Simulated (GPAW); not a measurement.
Wanted: an ASE script for a GPAW 26.7.0 run.

```yaml
Task: band structure
Functional: PBEsol
Potentials_or_basis: PAW data sets generated in the run's folder for this functional
Cutoff: 600 eV
Basis: pw
k_mesh: 8 × 8 × 4
Occupations: fermi-dirac, width 0.05 eV
Spin: no spin polarisation
Maxiter: 150
Band_path: GMKGALHA,LM,KH
Band_points: 60
```

The system is HfTe2.

```
Hf Te
1.0
     3.99240    0.00000    0.00000
    -1.99620    3.45752    0.00000
     0.00000    0.00000    7.03236
Hf Te
1 2
Cartesian
  0.0000 0.0000 0.0000
  1.9962 1.1525 5.2933
  0.0000 2.3050 1.7391
```

The cell is a database's computed one.

The input as run:

run.py

```python
from ase import Atoms
from ase.dft.bandgap import bandgap
from ase.io import write
from ase.units import GPa
from gpaw import GPAW, PW, setup_paths

setup_paths.insert(0, '.')

atoms = Atoms(['Hf', 'Te', 'Te'],
              cell=[[3.9924001523, 0.0, 0.0],
                    [-1.9962000762, 3.457519954, 0.0],
                    [0.0, 0.0, 7.03236271]],
              scaled_positions=[[0.0, 0.0, 0.0],
                                [0.6666666667, 0.3333333333, 0.75269935],
                                [0.3333333333, 0.6666666667, 0.24730065]],
              pbc=True)

calc = GPAW(mode=PW(600),
            xc='PBEsol',
            kpts={'size': (8, 8, 4), 'gamma': True},
            occupations={'name': 'fermi-dirac', 'width': 0.05},
            nbands=24,
            convergence={'density': 1e-05, 'energy': 1e-05},
            maxiter=150,
            txt='gpaw.txt')
atoms.calc = calc
energy = atoms.get_potential_energy()
forces = atoms.get_forces()
stress = atoms.get_stress()
calc.write('gs.gpw')
write('result.traj', atoms)
print(f'Energy: {energy:.6f} eV')
print('Forces (eV/A):')
print(forces.round(4))
print('Stress (GPa):', (stress / GPa).round(3))
print('Fermi level:', round(calc.get_fermi_level(), 4), 'eV')
print(f'Gap: {bandgap(calc)[0]:.4f} eV, direct: {bandgap(calc, direct=True)[0]:.4f} eV')

path = atoms.cell.bandpath('GMKGALHA,LM,KH', npoints=60, eps=1e-4)
bs_calc = calc.fixed_density(kpts=path, symmetry='off', nbands=41,
                             convergence={'bands': 'CBM+6.0', 'eigenstates': 1e-6}, txt='bands.txt')
bs = bs_calc.band_structure()
bs.write('bs.json')
print(f'Gap on the path: {bandgap(bs_calc)[0]:.4f} eV')
```

Potentials or basis: PAW data sets generated in the run's folder for this functional, pw.

Launch:

```bash
$ gpaw-setup -f PBEsol Hf Te
$ OMP_NUM_THREADS=1 python run.py
```

Results of the run:

| Property | Result |
| --- | --- |
| Pressure | -2.2 GPa |
| Largest force | 0.026 eV/Å |
| Band gap along the path | none (metal or under the smearing width) |

Caveat: spin-orbit coupling is left out, which moves the levels of the heavy elements; this functional lacks dispersion, which binds the layers, so the pressure and a relaxed spacing across them are unreliable.

It took 110 s on 1 thread of Arm Neoverse V2, on a shared host, peak memory 0.43 GiB.
